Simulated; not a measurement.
The cell comes from COD entry 1527977, which wasn't checked; take it as a given geometry.

An input for TiRu and the output that it gave: DFT, PBEsol, all-electron LAPW, scalar-relativistic.

Command: `dft run input.yaml --threads 1 --pin off --max-ram 3072MiB --backend cpu --events-out ev --progress --plain --runs-dir out` The run took 32 s on 1 thread of Arm Neoverse V2, with other jobs on the host, peak memory 0.46 GiB.

```yaml
crystal:
  lattice:
    - [3.067, 0.0, 0.0]
    - [0.0, 3.067, 0.0]
    - [0.0, 0.0, 3.067]
  atoms:
    - { symbol: Ti, position: [0.5, 0.5, 0.5] }
    - { symbol: Ru, position: [0.0, 0.0, 0.0] }
kpoints:
  mp_grid: { grid: [12, 12, 12] }
  band_path:
    path:
      - [0.0, 0.0, 0.0]
      - [0.0, 0.5, 0.0]
      - [0.5, 0.5, 0.0]
      - [0.0, 0.0, 0.0]
      - [0.5, 0.5, 0.5]
      - [0.0, 0.5, 0.0]
      - [0.5, 0.5, 0.5]
      - [0.5, 0.5, 0.0]
    npoints: 14
scf:
  occupations: { method: fermi_dirac, width: 0.05 }
hamiltonian:
  xc: pbesol
  pseudopotentials: { kind: all_electron, lapw: { basis_error: 0.0005 } }
output:
  forces: true
  stress: true
  eigenvalues: true
  populations: true
  dos: { projected: true, de: 0.2, e_range: [-14, 8] }
```

The log:

```
Ti: projections on atomic orbitals take those of the free atom 1s2 2s2 2p6 3s2 3p6 3d2 4s2, of charge +0.00 (hamiltonian.pseudopotentials.projection_atoms)
Ru: projections on atomic orbitals take those of the free atom 1s2 2s2 2p6 3s2 3p6 3d10 4s2 4p6 4d7 5s1, of charge +0.00 (hamiltonian.pseudopotentials.projection_atoms)
LAPW: plane waves up to 8.725 Å⁻¹, error target 5.0e-4 eV per atom; small_component_spin mean_spin; Ti in spheres of 1.307 Å, 12 of its electrons in bands, Dirac shells []; Ru in spheres of 1.349 Å, 32 of its electrons in bands, Dirac shells []
Engine: dft
Pseudopotentials: kind: all_electron
Pseudopotential: Ti, LAPW, valence charge 12, Koelling and Harmon's equation, gaussian nucleus
Pseudopotential: Ru, LAPW, valence charge 32, Koelling and Harmon's equation, gaussian nucleus
Functional definition: PBEsol
  exchange = pbesol_x
  correlation = pbesol_c
Crystal: 2 atoms, lattice volume = 28.850 Å³
Basis set: ecut = 290.01629600476673 eV, 341 PW (Γ), exchange–correlation at level 2
Bands: 27, of which v1, the nominal top of the filled ones, is band 22 counted from 1 (21 counted from 0)
Symmetry: 48 space group operations
Space group: Pm-3m (ITA 221), of the structure as read, at distance tolerance 3.1e-5 Å
k-points: 84 of 1728
Non-local potential: Ti, projectors of the file, none
Non-local potential: Ru, projectors of the file, none
Initial density: superposition of atomic densities (chi_scale 0.1, normalization cell, long waves kept (reshape's long-wave potential 0.00 eV rms))
Initial wavefunctions: plane waves of lowest kinetic energy (no species holds an atomic orbital)
Functional: x = pbesol(κ = 0.804, μ = 0.12345679012345678), c = pbesol(β = 0.046)
iter 1 solved again at ethr=3.50e-3 eV; its pass at ethr=1.00e-1 eV (dr2=1.54e0 eV) is discarded
SCF iter   1: F=—  HF=-146443.420358 eV  |F-HF|=—  |Δ(HF+E_count)|=         —  Δρ=6.73e-2  dr2=1.54e0  ethr=3.50e-3  ⟨swp⟩=2.0  Hψ=14639  notcnv=0
preconditioner: auto → Kerker (q_TF=auto, 2.927 Å⁻¹)  [metal: Δε(μ)=0.017 eV  Ē_g=5.117 eV  σ=0.050 eV  W_gap=0.08  n_scr=18 (ndim 8)  ℏωp=23.9 eV  f_vac=0.000  D(μ)=0.39/eV (n_scr^D=0)]
SCF iter   2: F=—  HF=-146444.138111 eV  |F-HF|=—  |Δ(HF+E_count)|=   7.18e-1  Δρ=1.01e-1  dr2=5.17e0  ethr=3.50e-3  ⟨swp⟩=2.2  Hψ=6578  notcnv=0  recentre
SCF iter   3: F=—  HF=-146442.266542 eV  |F-HF|=—  |Δ(HF+E_count)|=    1.87e0  Δρ=2.83e-2  dr2=2.22e-1  ethr=3.50e-3  ⟨swp⟩=2.0  Hψ=6554  notcnv=0
iter 4 solved again at ethr=3.87e-5 eV; its pass at ethr=5.04e-4 eV (dr2=1.70e-2 eV) is discarded
SCF iter   4: F=—  HF=-146442.099721 eV  |F-HF|=—  |Δ(HF+E_count)|=   1.67e-1  Δρ=8.17e-3  dr2=1.71e-2  ethr=3.87e-5  ⟨swp⟩=2.0  Hψ=11849  notcnv=0
SCF iter   5: F=—  HF=-146442.097950 eV  |F-HF|=—  |Δ(HF+E_count)|=         —  Δρ=3.98e-3  dr2=5.30e-3  ethr=3.87e-5  ⟨swp⟩=2.0  Hψ=6817  notcnv=0
the basis was enlarged: its passes take 1.3 MiB over the memory plan, 1 of 1 planned eigensolver slots
SCF iter   6: F=—  HF=-146442.097508 eV  |F-HF|=—  |Δ(HF+E_count)|=   4.42e-4  Δρ=1.61e-3  dr2=1.04e-3  ethr=1.20e-5  ⟨swp⟩=2.0  Hψ=6810  notcnv=0
SCF iter   7: F=—  HF=-146442.097387 eV  |F-HF|=—  |Δ(HF+E_count)|=   1.21e-4  Δρ=4.12e-4  dr2=5.44e-5  ethr=2.36e-6  ⟨swp⟩=2.0  Hψ=6817  notcnv=0
SCF iter   8: F=—  HF=-146442.097394 eV  |F-HF|=—  |Δ(HF+E_count)|=   6.98e-6  Δρ=4.64e-4  dr2=1.04e-4  ethr=1.24e-7  ⟨swp⟩=2.0  Hψ=6816  notcnv=0
SCF iter   9: F=—  HF=-146442.097369 eV  |F-HF|=—  |Δ(HF+E_count)|=   2.49e-5  Δρ=1.34e-4  dr2=8.29e-6  ethr=1.24e-7  ⟨swp⟩=2.0  Hψ=6816  notcnv=0
SCF iter  10: F=—  HF=-146442.097368 eV  |F-HF|=—  |Δ(HF+E_count)|=   1.70e-6  Δρ=2.52e-5  dr2=2.60e-7  ethr=1.88e-8  ⟨swp⟩=2.0  Hψ=6816  notcnv=0
SCF iter  11: F=-146442.097368 eV  HF=-146442.097368 eV  |F-HF|=1.08e-8  |Δ(HF+E_count)|=   2.80e-8  Δρ=4.79e-6  dr2=1.08e-8  ethr=5.91e-10  ⟨swp⟩=2.0  Hψ=6816  notcnv=0
SCF 1 converged in 11 iterations: F = -146442.097368 eV  dr2 = 1.08e-8
NSCF: frozen V_eff on 99 k-points
SCF converged after 11 iterations
Free energy (F): -146442.097368 eV
Harris-Foulkes:  -146442.097368 eV  (|F-HF|=1.08e-8)
Internal energy: -146442.093303 eV  (E = F + TS)
E sigma→0 (E₀):  -146442.095335 eV
Entropy (-TS):   -0.004065 eV (-2.033 meV/atom)
Fermi energy:    20.481589 eV
--- Per-component energies (eV) ---
  E_band       = -5201.850129
  E_kinetic    = 151564.380601
  E_xc         = -4700.766029
  E_electrostatic = -293305.707875  (all electrons and nuclei)
  E_smearing   = -0.004065  (= −TS)
  E_closure    = 0.000000  (closes the sum)
  E_atoms      = -146423.201134  (free atoms, spherical and without spin; not in F)
  Σ components = -146442.097368   (vs F -146442.097368, Δ=0.00e0)
  Basis errors (estimates in eV, not in F): energy 9.9e-5 per atom: plane waves 7.7e-5 (4.0e-5 summed), levels above the bands 3.5e-32, relativity 1.6e-8, radial functions 2.2e-5, core shells 4.8e-7; eigenvalues (radial functions only) 8.2e-7; not estimated: angular momenta, meshes, grids; target (lapw.basis_error) 5.0e-4; muffin-tin radii Ti 1.307 Å, Ru 1.349 Å
--- Forces (eV/Å), atoms counted from 1 ---
  atom   1  Ti    -0.00000000     0.00000000     0.00000000
  atom   2  Ru    -0.00000000     0.00000000     0.00000000
  max |Σ_I F_I| component: 1.24e-29 eV/Å
--- Stress (GPa, compression-positive) ---
       -4.616585       0.000000       0.000000
        0.000000      -4.616585       0.000000
        0.000000       0.000000      -4.616585
  P = ⅓ Tr σ = -4.6166 GPa (-46.166 kbar)
--- Band table (eV; the first three rows and the last of 84) ---
  k-point 0: bands = ["-422.6807", "-422.6807", "-422.6807", "-249.0583", "-249.0583", "-249.0065", "-249.0065", "-249.0065", "-52.1297", "-36.4198", "-22.1007", "-22.1007", "-22.1007", "-12.6573", "-12.6573", "-12.6573", "13.2225", "15.5007", "15.5007", "18.9768", "18.9768", "18.9768", "21.9822", "21.9822", "23.7281", "23.7281", "23.7281"]
  k-point 1: bands = ["-422.6807", "-422.6807", "-422.6807", "-249.0583", "-249.0583", "-249.0065", "-249.0065", "-249.0065", "-52.1289", "-36.4187", "-22.1099", "-22.0993", "-22.0993", "-12.6747", "-12.6575", "-12.6575", "13.3671", "15.5696", "15.6071", "18.9537", "18.9537", "19.0240", "21.8502", "22.0296", "23.4700", "23.4700", "23.6527"]
  k-point 2: bands = ["-422.6807", "-422.6807", "-422.6807", "-249.0583", "-249.0583", "-249.0065", "-249.0065", "-249.0065", "-52.1267", "-36.4156", "-22.1350", "-22.0955", "-22.0955", "-12.7220", "-12.6581", "-12.6581", "13.7842", "15.7716", "15.9060", "18.8945", "18.8945", "19.1607", "21.4783", "22.1583", "22.8723", "22.8723", "23.4398"]
  k-point 83: bands = ["-422.6807", "-422.6807", "-422.6807", "-249.0583", "-249.0583", "-249.0065", "-249.0065", "-249.0065", "-52.0962", "-36.3546", "-22.2167", "-22.2167", "-22.2167", "-12.8656", "-12.8656", "-12.8656", "17.0132", "17.0132", "17.0132", "19.0204", "19.0204", "19.0204", "21.0297", "21.0297", "23.3856", "23.3856", "30.0989"]
--- Löwdin populations: 2 sites ---
  site symbol       q [e]
     0     Ti     21.6154
     1     Ru     44.1860
  spilling = 0.003008 (of n_electrons = 66.000000)
```
